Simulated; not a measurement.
**Pressure against volume in DyZn**

The cell was found by a structure search, and a cell as deposited in COD relaxes into it.

Computed with DFT PBE, scalar-relativistic, plane waves, PAW, and for the lanthanide a 4f-in-core norm-conserving potential. Plane waves to 630 eV, a 12×12×12 mesh through Γ for the 2-atom cell and 0.10 eV Gaussian smearing; no spin polarisation.

```xyz
2
Lattice="3.5562 0.0000 0.0000 0.0000 3.5562 0.0000 0.0000 0.0000 3.5562" Properties=species:S:1:pos:R:3 pbc="T T T"
Dy    1.7781    1.7781    1.7781
Zn    0.0000    0.0000    0.0000
```

The cell was set to several volumes, with shape and atoms relaxed at each where symmetry leaves them free. Pressure is positive in compression, and energies count from the lowest row. No row has a gap on its mesh.

```
row  V (Å³/atom)  P (GPa)  ΔE (meV/atom)
  1       19.789    10.44           78.4
  2       20.464        ?              ?
  3       21.138     4.42           17.4
  4       21.813     2.04            4.0
  5       22.488    -0.01            0.0
  6       23.162    -1.76            3.9
  7       23.837    -3.25           14.7
  8       24.736    -4.92           37.9
```

Question: Find B = −V·ΔP/ΔV from rows 4 and 6 and from rows 1 and 3, and from the two its slope B′ and its value B0 at zero pressure.

Answer: Rows 4 and 6 give −(21.813 + 23.162)/2 × (-1.76 − (2.04))/(23.162 − 21.813) = 63.3 GPa at a mean pressure of 0.14 GPa. Rows 1 and 3 give −(19.789 + 21.138)/2 × (4.42 − (10.44))/(21.138 − 19.789) = 91.3 GPa at a mean pressure of 7.43 GPa. So B′ = (91.3 − 63.3)/(7.43 − (0.14)) = 3.84 and B0 = 63.3 − 3.84 × (0.14) = 62.8 GPa. A third-order Birch–Murnaghan fit to all the energies gives B0 = 62.9 GPa and B′ = 4.2.

Question: Estimate the pressure and energy of row 2.

Answer: From row 5, V0 = 22.488 × (1 + (-0.01)/62.8) = 22.484 Å³/atom. Murnaghan's form P = (B0/B′)·[(V0/V)^B′ − 1] gives (62.8/3.84) × [(22.484/20.464)^3.84 − 1] = 7.12 GPa; the computed pressure is 7.20 GPa, so the estimate is off by -0.08 GPa. The work of compression from row 3, with the mean of the two pressures, gives ΔE = 17.4 + (7.12 + 4.42)/2 × (21.138 − 20.464)/160.2 × 1000 = 41.7 meV/atom (1 eV/Å³ = 160.2 GPa); the computed value is 41.6 meV/atom.

All volumes keep the k mesh of the relaxed cell. A later test with randomly moved atoms came back to the same energy, though modes that don't fit the test's cell weren't probed.

The lanthanide is trivalent by construction, without f bands, f moments or other valences.

Wall-clock times with 2 atoms in the input, where recorded: PBE single point (7 runs), 7.2 to 9.9 s each; PBE cell relaxation (4 runs), 8.3 to 64 s each. They ran on one thread of Arm Neoverse V1. Launch command: `dft run input.yaml --threads 1 --pin off --max-ram 2816MiB --backend cpu --events-out ev --progress --plain --runs-dir out`. The times give a sense of scale, and aren't a controlled comparison. The hosts were shared, and the program was a development build.
